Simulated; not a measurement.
Write the native input for the program that does the following.

- Task: relaxation of cell and atoms
- Functional: r2SCAN
- Dispersion: D3(BJ)-ATM
- Potentials or basis: built-in PAW
- Cutoff: 500 eV (not typed: the program's choice for these potentials)
- k mesh: 11 × 11 × 11
- Occupations: fermi-dirac, width 0.05 eV
- Spin: no spin polarisation

CuPd:

```
Pd Cu
1.0
     1.35458    0.78207    4.21895
    -1.35458    0.78207    4.21895
     0.00000   -1.56413    4.21895
Pd Cu
1 1
Direct
  0.50000 0.50000 0.50000
  0.00000 0.00000 0.00000
```

The cell comes from a database or a generator and needn't be the stable form of this composition.

One way to write it, as run:

input.yaml

```yaml
crystal:
  lattice:
    - [1.3545766024, 0.782065166, 4.2189548006]
    - [-1.3545766024, 0.782065166, 4.2189548006]
    - [0.0, -1.5641303321, 4.2189548006]
  atoms:
    - { symbol: Pd, position: [0.5, 0.5, 0.5] }
    - { symbol: Cu, position: [0.0, 0.0, 0.0] }
hamiltonian:
  xc: r2scan
  pseudopotentials: { kind: paw }
  dispersion: d3bjatm
kpoints:
  mp_grid: { grid: [11, 11, 11] }
scf:
  occupations: { method: fermi_dirac, width: 0.05 }
output:
  forces: true
  stress: true
  eigenvalues: true
  write_density: true
  write_potential: true
  elf: true
  volumetric_format: npy
relax:
  f_tol: 0.01
  max_steps: 40
  cell: { stress_tol: 0.05 }
```

Potentials or basis: built-in PAW.

Launch:

```sh
$ dft run input.yaml --threads 2 --pin off --max-ram 5632MiB --backend cpu --events-out ev --progress --plain --runs-dir out
```

Results of the run:

* Relaxed volume: 13.25 Å³/atom
* Relaxed cell: a = 4.484 Å, b = 4.484 Å, c = 4.484 Å, α = 35.01°, β = 35.01°, γ = 35.01°
* Space group after relaxing (to 0.05 Å): R-3m (No. 166)
* Energy gained by relaxing: 1.0 meV/atom
* Ionic steps: 6
* Pressure after relaxing: 0.0 GPa
* Band gap on the k mesh: none (metal or under the smearing width)

Caveat: the plane-wave basis is chosen anew once the cell has moved, so the energies of steps on either side of that aren't comparable; pairwise dispersion overbinds metals, which lowers pressure and volume; the PAW data sets come from PBE, with cores solved anew for the run's functional, which leaves a small shift of forces and pressure.

It took 43 s on 2 threads of Arm Neoverse V1, with other jobs on the host, peak memory 0.47 GiB.
